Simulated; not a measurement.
Theory: DFT PBE, scalar-relativistic, plane waves, PAW. All cells share a 420 eV cutoff and Γ-centred k meshes spaced about 0.3 Å⁻¹ or finer (0.25 for metals, 2π included). No spin polarisation in the final relaxations.

All energies are static (0 K, no zero-point motion). All come from trial cells, and lower structures may exist.

Question: Order these relaxed structures of Y₂Al₃Si₂ by energy, lowest first, with the energy over the lowest of them.
A.

Space group Amm2 (No. 38). a = 4.436 Å, b = 5.994 Å, c = 10.918 Å, α = 90.00°, β = 90.00°, γ = 90.00°
```csv
atom,site,symmetry,x,y,z
Y,2a,mm2,0.0000,0.5000,0.0524
Y,2b,mm2,0.5000,0.0000,0.1955
Al,2a,mm2,0.0000,0.0000,0.0072
Al,4e,m..,0.5000,0.7327,0.4328
Si,4d,m..,0.0000,0.7063,0.3003
```

B.

Space group P4/mmm (No. 123). a = 3.981 Å, b = 3.981 Å, c = 8.648 Å, α = 90.00°, β = 90.00°, γ = 90.00°
| atom | site | symmetry | x | y | z |
| --- | --- | --- | --- | --- | --- |
| Y | 2g | 4mm | 0.0000 | 0.0000 | 0.7930 |
| Al | 2e | mmm. | 0.0000 | 0.5000 | 0.5000 |
| Al | 1c | 4/mmm | 0.5000 | 0.5000 | 0.0000 |
| Si | 2h | 4mm | 0.5000 | 0.5000 | 0.7005 |

C.

Space group P1 (No. 1). a = 5.158 Å, b = 5.521 Å, c = 5.880 Å, α = 89.47°, β = 70.74°, γ = 66.33°
| atom | site | symmetry | x | y | z |
| --- | --- | --- | --- | --- | --- |
| Y | 1a | 1 | 0.9040 | 0.1465 | 0.0035 |
| Y | 1a | 1 | 0.2360 | 0.7107 | 0.4292 |
| Al | 1a | 1 | 0.5044 | 0.1158 | 0.5567 |
| Al | 1a | 1 | 0.6257 | 0.7599 | 0.8709 |
| Al | 1a | 1 | 0.9142 | 0.3242 | 0.5030 |
| Si | 1a | 1 | 0.8239 | 0.6778 | 0.2243 |
| Si | 1a | 1 | 0.3102 | 0.5092 | 0.9064 |

D.

Space group Amm2 (No. 38). a = 4.504 Å, b = 7.901 Å, c = 8.212 Å, α = 90.00°, β = 90.00°, γ = 90.00°
```tsv
atom	site	symmetry	x	y	z
Y	4d	m..	0.0000	0.2727	0.8707
Al	4e	m..	0.5000	0.7348	0.1205
Al	2b	mm2	0.5000	0.5000	0.3857
Si	2a	mm2	0.0000	0.5000	0.1485
Si	2b	mm2	0.5000	0.5000	0.8378
```

Answer: B (0 meV/atom), A (25 meV/atom), C (76 meV/atom), D (123 meV/atom). Forms: B P4/mmm; A Amm2; C P1; D Amm2. Counting Al or Y atoms around Si (for each partner element, those within 1.25 times its shortest distance or 1.15 times the sum of covalent radii, where it is the nearest in units of that sum or under 1.3; a plus sign parts groups by distance over the sum of covalent radii; a slash parts the counts of unlike sites): B has Si 4+5; A has Si 7; C has Si 7/7+1; D has Si 4+4/4+6. A holds Si–Si pairs (shortest 2.47 Å); C holds Si–Si pairs (shortest 2.39 Å) (bonds between like non-metal atoms; other contacts aren't counted).

A magnetic state wasn't ruled out in cells without spin, among them P4/mmm, Amm2 at 20.7 Å³/atom, P1, Amm2 at 20.9 Å³/atom. Cells relaxed within their symmetry can be saddle points. A measured cell (COD), relaxed alike (C2/m), lies 137 meV/atom below the lowest cell that the search refined. Some types were kept out of the candidates beforehand, so the set may lack a known form.

Cost: 9 of the runs behind this (inputs of 7 atoms; 2 unconverged or failed) lasted 18 s to 3.4 min of wall time each (median 2.2 min), on one thread of Intel Xeon at 2.7 GHz. Launch command: `dft run input.yaml --threads 1 --pin off --max-ram 2560MiB --backend cpu --events-out ev --progress --plain --runs-dir out`. The hosts were shared, and the program was a development build.
